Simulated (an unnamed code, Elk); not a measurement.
## Deep levels in BAs

```
B As
1.0
     0.00000    2.38850    2.38850
     2.38850    0.00000    2.38850
     2.38850    2.38850    0.00000
B As
1 1
Direct
  0.00000 0.00000 0.00000
  0.75000 0.75000 0.75000
```

Atom numbers follow the list: B1, As2.

The cell is COD entry 9008833, as deposited and not checked against the literature; nothing was relaxed.

Theory: Elk 11.2.3 with local patches, DFT, PBE, all-electron APW+lo, Dirac cores, scalar-relativistic bands.

Numerical set-up: a Γ-centred 12×12×12 k mesh, Fermi–Dirac smearing of 0.0544 eV, R·Kmax = 8 on the mean sphere radius, lmax = 10, no spin polarisation; the unnamed code's LAPW agrees with Elk's plain run of this crystal within 0.15 eV in the gap (where the two part, Elk's levels and gaps are left out).

Levels are Kohn–Sham eigenvalues in eV below the valence-band top. Cores are solved by the Dirac equation on point nuclei, without Breit or QED terms; the bands are scalar-relativistic. These are initial-state values: measured binding energies are usually larger (except deep s levels of the heaviest atoms), while splittings and shifts carry over better.

As2 (sphere radius 2.04 bohr, 30.58 e inside): 1s 11710.9, 2s 1481.21, 2p1/2 1322.79, 2p3/2 1286.23, 3s 185.38, 3p1/2 132.17, 3p3/2 127.15

**Question.** List the core levels of B1.

**Answer.** 1s 173.76.

**Question.** What are the spin–orbit splittings of the core shells of As2?

**Answer.** 2p 36.6 eV, 3p 5.0 eV.

Shifts from these values (positive: deeper below the valence-band top) under changes of the run:

| change | B1 1s (eV) | As2 1s (eV) | As2 3p3/2 (eV) |
| --- | --- | --- | --- |
| volume scaled by 0.95 | -0.16 | +0.03 | +0.07 |
| functional AM05 | ? | -19.20 | -0.30 |
| functional LDA | -2.14 | -20.93 | -0.46 |
| volume scaled by 0.96 | -0.13 | +0.02 | +0.05 |
| volume scaled by 0.99 | -0.03 | +0.01 | +0.01 |
| volume scaled by 1.02 | +0.06 | -0.01 | -0.02 |
| volume scaled by 1.06 | +0.19 | -0.03 | -0.06 |
| volume scaled by 0.94 | -0.19 | +0.04 | +0.08 |
| volume scaled by 0.98 | -0.06 | +0.01 | +0.02 |
| volume scaled by 1.01 | +0.03 | -0.01 | -0.01 |
| volume scaled by 1.04 | ? | -0.02 | -0.04 |

**Question.** Give the missing entry: row "functional AM05", column "B1 1s (eV)".

**Answer.** -1.68.

**Question.** Give the missing entry: row "volume scaled by 1.04", column "B1 1s (eV)".

**Answer.** +0.12.

Wall-clock times with 2 atoms in the input: unnamed code, 37 s, on one thread of Arm Neoverse V1 or Intel Xeon 6975P-C (Granite Rapids), where recorded. Time covers all that its run computed. Some hosts were shared, so the times are rough. The unnamed code was a development build.
